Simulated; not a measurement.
# Cs2InAgCl6: the band gap up the ladder of functionals

One table from this session's results is given with a row withheld; the runs are named, their logs left out.

Code: an electronic-structure code. PAW datasets, plane waves. No spin polarisation and no zero-point or thermal motion.

## The cell

The cell was relaxed beforehand with r2SCAN.

The symmetry is Fm-3m (No. 225, cubic); conventional cell a = 10.518 Å, 29.09 Å³ an atom. Around Cs lie 12 Cl at 3.72 Å; around In lie 6 Cl at 2.54 Å; around Ag lie 6 Cl at 2.72 Å; around Cl lie 1 In at 2.54 Å and 1 Ag at 2.72 Å and 4 Cs at 3.72 Å.

Structure file:

```cif
data_structure
_symmetry_space_group_name_H-M 'Fm-3m'
_symmetry_Int_Tables_number 225
_cell_length_a 10.5178
_cell_length_b 10.5178
_cell_length_c 10.5178
_cell_angle_alpha 90.000
_cell_angle_beta 90.000
_cell_angle_gamma 90.000
_cell_volume 1163.51
loop_
_atom_site_label
_atom_site_type_symbol
_atom_site_symmetry_multiplicity
_atom_site_Wyckoff_symbol
_atom_site_fract_x
_atom_site_fract_y
_atom_site_fract_z
_atom_site_occupancy
Cs1 Cs 8 c 0.25000 0.75000 0.75000 1
In1 In 4 a 0.00000 0.00000 0.00000 1
Ag1 Ag 4 b 0.50000 0.00000 0.00000 1
Cl1 Cl 24 e 0.24134 0.00000 0.00000 1
```

Set-up of the first run:

File input.yaml:

```yaml
crystal:
  lattice:
    - [0.0, 5.2588754205, 5.2588754205]
    - [5.2588754205, 0.0, 5.2588754205]
    - [5.2588754205, 5.2588754205, 0.0]
  atoms:
    - { symbol: Cs, position: [0.25, 0.25, 0.25] }
    - { symbol: Cs, position: [0.75, 0.75, 0.75] }
    - { symbol: In, position: [0.0, 0.0, 0.0] }
    - { symbol: Ag, position: [0.5, 0.5, 0.5] }
    - { symbol: Cl, position: [0.7586648137, 0.2413351863, 0.2413351863] }
    - { symbol: Cl, position: [0.2413351863, 0.7586648137, 0.2413351863] }
    - { symbol: Cl, position: [0.2413351863, 0.7586648137, 0.7586648137] }
    - { symbol: Cl, position: [0.7586648137, 0.2413351863, 0.7586648137] }
    - { symbol: Cl, position: [0.2413351863, 0.2413351863, 0.7586648137] }
    - { symbol: Cl, position: [0.7586648137, 0.7586648137, 0.2413351863] }
kpoints:
  mp_grid: { grid: [4, 4, 4] }
  band_path:
    path:
      - [[0.0, 0.0, 0.0], [0.5, -9.810204218161e-35, 0.5], [0.625, 0.25, 0.625]]
      - [[0.375, 0.375, 0.75], [0.0, 0.0, 0.0], [0.5, 0.5, 0.5], [0.5, 0.25, 0.75], [0.5, -9.810204218161e-35, 0.5]]
    npoints: 10
hamiltonian:
  xc: pbe
scf:
  occupations: { method: fermi_dirac, width: 0.02 }
  n_extra_bands: 6
output:
  forces: true
  stress: true
  eigenvalues: true
  write_density: true
  write_potential: true
  elf: true
  volumetric_format: npy
```

On the command line:

```
$ dft run input.yaml --threads 2 --pin off --max-ram 29491MiB --backend cpu --events-out ev --progress --plain --runs-dir out
```

Among the steps run: PBE bands along the symmetry lines; r2SCAN at the same geometry; Single point with HSE06; PBE+SOC; PBE0 at the same geometry.

One table of the session follows, with a row left open; its other results are not shown here.

```
  level  gap (eV)
    PBE      1.05
 r2SCAN      1.61
  HSE06      2.42
PBE+SOC      1.03
   PBE0         ?
```

Q: Estimate the row for PBE0 from the others.

As computed: gap (eV): 3.12. In the column «gap (eV)» it is the highest.

The gap runs from 1.03 eV (PBE+SOC) to 3.12 eV (PBE0). Against HSE06, PBE is short by 1.37 eV, at 44 % of it, and r2SCAN 66 %. PBE0 lies 0.70 eV above HSE06, which differs from it by screening the long-range exchange. The calculation is for fixed nuclei; the measurement holds lattice motion too.

Caveats from the session: Warnings in the runs' records: stress exchange threshold loose, stress scf threshold loose.

Timing: 5 timed runs behind this (inputs of 10 atoms) took 13 s to 1.9 min of wall time each (median 16 s), on 2 threads of AMD EPYC 7R13 (Zen 3), plus one NVIDIA H100 GPU for 3 of the runs. For example: r2SCAN single point, 15 s on 2 threads; PBE band structure, 16 s on 2 threads; HSE06 single point, 1.8 min on one NVIDIA H100 GPU, with 2 threads; PBE0 single point, 1.9 min on one NVIDIA H100 GPU, with 2 threads. Each time covers all that its run computed. The hosts were shared with other jobs. The program was a development build.
